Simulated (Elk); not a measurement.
Band structure of MnAu

```yaml
crystal:
  lattice:
    - [3.20776, 0.00000, 0.00000]
    - [0.00000, 3.20776, 0.00000]
    - [0.00000, 0.00000, 3.20776]
  atoms:
    - { symbol: Mn, position: [0.50000, 0.50000, 0.50000] }
    - { symbol: Au, position: [0.00000, 0.00000, 0.00000] }
```

Atoms are numbered in the order listed.

The cell is the one relaxed in the Materials Project (mp-12674), not relaxed further here; entries there can be hypothetical.

Runs of this kind can end on a higher state of the open shell or of the magnetic order, so this needn't be the ground state of the method.

No spin–orbit coupling, which matters for the heavy atoms here.

Theory: Elk 11.2.3 with local patches, DFT, PBE, all-electron APW+lo, Dirac cores, scalar-relativistic bands.

Numerical set-up: a Γ-centred 9×9×9 k mesh, Fermi–Dirac smearing of 0.0816 eV, R·Kmax = 8 on the mean sphere radius, lmax = 10, spin-polarised from start moments Mn1 up, ending with a cell moment of 4.14 μB; no run of a second program bears this one out, and levels, gaps and moments can depend on Elk's basis and start.

Points in fractions of the reciprocal vectors of this cell: Γ (0, 0, 0), X (0, 0.5, 0), M (0.5, 0.5, 0), R (0.5, 0.5, 0.5). The path joins them by straight lines in the order Γ–X–M–Γ–R–X–R–M; legs that retrace an earlier one aren't tabulated. Energies are in eV from the Fermi level.

Question: Metal or insulator at this level of theory?

Answer: No gap opens: metallic or semimetallic.

Question: Tabulate bands 18 to 24 of the spin-down channel, counted from the lowest band of the run, along the path.

Answer: 
```csv
k (1/Å),point,band 18,band 19,band 20,band 21,band 22,band 23,band 24
0.00,Γ,-3.96,-3.96,-3.96,0.84,0.84,1.82,1.83
0.20,,-4.01,-4.01,-3.94,0.76,0.85,1.65,1.65
0.39,,-4.15,-4.15,-3.87,0.58,0.76,1.27,1.27
0.59,,-4.32,-4.32,-3.79,0.12,0.32,0.90,0.91
0.78,,-4.45,-4.45,-3.72,-1.21,0.10,0.66,0.66
0.98,X,-4.50,-3.94,-3.69,-2.09,0.02,0.58,0.58
1.18,,-4.53,-3.82,-3.42,-2.10,0.14,0.61,0.73
1.37,,-4.59,-4.13,-2.63,-2.13,0.46,0.66,1.09
1.57,,-4.45,-4.30,-2.11,-1.75,0.57,0.83,1.49
1.76,,-4.68,-3.38,-1.92,-0.93,0.09,1.09,1.77
1.96,M,-4.76,-2.98,-1.48,-0.53,-0.53,1.16,1.87
2.19,,-4.67,-3.42,-2.46,-0.31,-0.13,1.09,1.68
2.42,,-4.42,-4.21,-3.87,-0.11,0.41,0.89,1.29
2.65,,-4.50,-4.37,-4.15,0.23,0.68,0.75,1.02
2.88,,-4.28,-4.17,-3.98,0.62,0.79,0.98,1.13
3.11,,-4.04,-4.02,-3.95,0.77,0.83,1.56,1.57
3.34,Γ,-3.96,-3.96,-3.96,0.84,0.84,1.82,1.83
3.59,,-4.03,-4.03,-3.96,0.80,0.80,1.44,1.73
3.83,,-4.24,-4.24,-4.09,0.74,0.74,0.87,1.48
4.07,,-4.55,-4.55,-4.42,0.65,0.65,0.94,1.29
4.31,,-4.44,-4.44,-4.38,0.29,0.29,1.45,1.45
4.56,,-3.85,-3.85,-3.16,-0.29,-0.29,1.79,1.79
4.80,,-3.25,-3.25,-1.84,-0.90,-0.90,2.07,2.07
5.04,R,-2.94,-2.94,-1.23,-1.23,-1.23,2.18,2.18
5.27,,-3.34,-3.14,-1.59,-1.18,-0.84,2.04,2.13
5.50,,-4.02,-3.88,-2.00,-1.18,-0.21,1.68,1.99
5.73,,-4.72,-4.63,-2.13,-1.55,0.24,1.18,1.81
5.96,,-4.88,-4.30,-2.34,-2.14,0.48,0.64,1.56
6.19,,-4.61,-3.87,-3.28,-2.11,0.19,0.56,0.85
6.43,X,-4.50,-3.94,-3.69,-2.09,0.02,0.58,0.58
7.81,R,-2.94,-2.94,-1.23,-1.23,-1.23,2.18,2.18
8.06,,-3.59,-2.94,-1.26,-1.16,-1.16,1.99,2.17
8.30,,-4.75,-2.96,-1.35,-0.96,-0.96,1.60,2.15
8.54,,-4.92,-2.98,-1.44,-0.69,-0.69,1.29,2.14
8.79,M,-4.76,-2.98,-1.48,-0.53,-0.53,1.16,1.87
```

The Elk run behind this (2 atoms in its input) took 2.4 min of wall time on one thread (processor not recorded).
